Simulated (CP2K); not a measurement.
# CuO under changes of volume

One of the cells (10.163 Å³/atom); the others are scaled copies at fixed shape and fractional positions:

```
Cu O
1.0
     2.90398    0.00000    0.00000
     0.88211    2.76677    0.00000
    -0.69480   -0.50774    5.05944
Cu O
2 2
Direct
  0.00320 0.49680 0.00000
  0.49680 0.00320 0.50000
  0.57140 0.40560 0.25370
  0.40560 0.57140 0.75370
```

- Program: CP2K 2026.2
- Functional: PBE
- Potentials or basis: POTENTIAL_UZH Cu GTH-PBE-q11, O GTH-PBE-q6; TZVP-MOLOPT-PBE-GTH basis
- Density cutoff: 8163 eV
- k mesh: 10 × 10 × 5
- Occupations: fermi-dirac, width 0.05 eV
- Spin: no spin polarisation

```tsv
volume (Å³/atom)	energy over the lowest point (meV/atom)	pressure (GPa)
9.553	?	?
9.756	46.19	17.7
9.959	26.78	13.0
10.163	13.01	8.8
10.366	4.18	5.0
10.569	0.05	1.6
10.772	0.00	-1.4
```

**Question.** What does the run at 9.553 Å³/atom give?

**Answer.** Energy over the lowest point 71.91 meV/atom; pressure 23.0 GPa.

Worked out: A Birch-Murnaghan fit of order 3 (a polynomial in V^(-2/3)) to the other rows has its minimum at 10.67 Å³/atom with B0 = V·E''(V) = 163 GPa and B' = 4.1 at fixed shape and positions, which overstates the stiffness. It gives 71.70 meV/atom at 9.553 Å³/atom, against the run's 71.91, and -dE/dV = 22.7 GPa, against 23.0.

Energies are extrapolated to zero smearing.

Caveats: the basis of atomic orbitals isn't converged, which shifts pressures, moduli and gaps; the run has no spin polarisation; forces of over 1 eV/Å show positions far from the minimum, so gaps and moduli don't describe the material at rest (some runs).

Timing: 7 timed runs behind this (PBE single point; inputs of 4 atoms) took 96 s to 3.3 min of wall time each (median 2.9 min), on 2 MPI ranks of Arm Neoverse V2. Launch command: `OMP_NUM_THREADS=1 mpirun -n 2 cp2k.psmp -i cuo_eos.inp -o cuo_eos.out`. The hosts were shared with other jobs, which can slow a run.
